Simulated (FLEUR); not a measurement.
# BeSe: band structure with PBEsol

The system is BeSe.

```xyz
2
Lattice="0.0000 2.5350 2.5350 2.5350 0.0000 2.5350 2.5350 2.5350 0.0000" Properties=species:S:1:pos:R:3 pbc="T T T"
Se    3.8025    3.8025    3.8025
Be    0.0000    0.0000    0.0000
```

```
Program                  : FLEUR MaX-R8.1 (later development tree)
Task                     : band structure
Functional               : PBEsol
Potentials or basis      : all-electron
Basis                    : FLAPW
Kmax                     : 4.5 1/bohr
k mesh                   : 9 × 9 × 9
Occupations              : fermi-dirac, width 0.05 eV
Spin                     : no spin polarisation
Gmax                     : 13.9 1/bohr
Muffin-tin radii         : Se 2.18, Be 1.67 bohr
lmax                     : Se 9, Be 8
lnonsphr                 : Se 9, Be 8
Local orbitals a species : Se 4, Be 3
Max iterations           : 60
Mixing factor            : 0.05
Mixer                    : Anderson
Mixer history            : 15
Density convergence      : 1e-05 me/bohr^3
```

- Band gap on the k mesh: 2.47 eV, indirect (least direct gap 4.55 eV)
- Band gap along the path: 2.39 eV, indirect (least direct gap 4.55 eV)
- Valence electrons inside the program's atomic spheres: Se 14.00; Be 2.64 (radii Se 2.18, Be 1.67 bohr)

Levels at the corners of the path, in eV from the valence-band top:
```tsv
point	band 6	band 7	band 8	band 9	band 10	band 11	band 12	band 13	band 14	band 15
Γ	-46.75	-14.12	0.00	0.00	0.00	4.55	4.98	4.98	4.98	12.13
X	-46.75	-12.16	-5.33	-2.83	-2.83	2.39	4.11	12.06	12.06	15.06
W	-46.75	-12.11	-4.59	-4.08	-3.55	6.07	7.22	7.30	8.27	13.71
K	-46.75	-12.17	-4.87	-4.31	-2.37	3.60	6.83	9.91	10.31	11.26
Γ	-46.75	-14.12	0.00	0.00	0.00	4.55	4.98	4.98	4.98	12.13
L	-46.75	-12.66	-6.04	-1.14	-1.14	4.42	5.93	5.93	9.93	13.72
U	-46.75	-12.17	-4.87	-4.31	-2.37	3.60	6.83	9.91	10.31	11.26
W	-46.75	-12.11	-4.59	-4.08	-3.55	6.07	7.22	7.30	8.27	13.71
L	-46.75	-12.66	-6.04	-1.14	-1.14	4.42	5.93	5.93	9.93	13.72
K	-46.75	-12.17	-4.87	-4.31	-2.37	3.60	6.83	9.91	10.31	11.26
U	-46.75	-12.17	-4.87	-4.31	-2.37	3.60	6.83	9.91	10.31	11.26
X	-46.75	-12.16	-5.33	-2.83	-2.83	2.39	4.11	12.06	12.06	15.06
```

Core levels (eV from the Fermi level):
```csv
atom,levels
1 Se,"1s1/2 -12484.7, 2s1/2 -1598.8, 2p1/2 -1434.0, 2p3/2 -1392.3, 3s1/2 -206.6, 3p1/2 -150.3, 3p3/2 -144.4"
```

It took 120 s on 1 thread of Intel(R) Xeon(R) Processor @ 2.50GHz (Skylake/Cascade Lake), on a shared host, peak memory 0.06 GiB.

Caveat: the mesh misses the band edges, which the band path finds closer together. A hybrid or GW would open this gap; PBEsol tends to underestimate it.
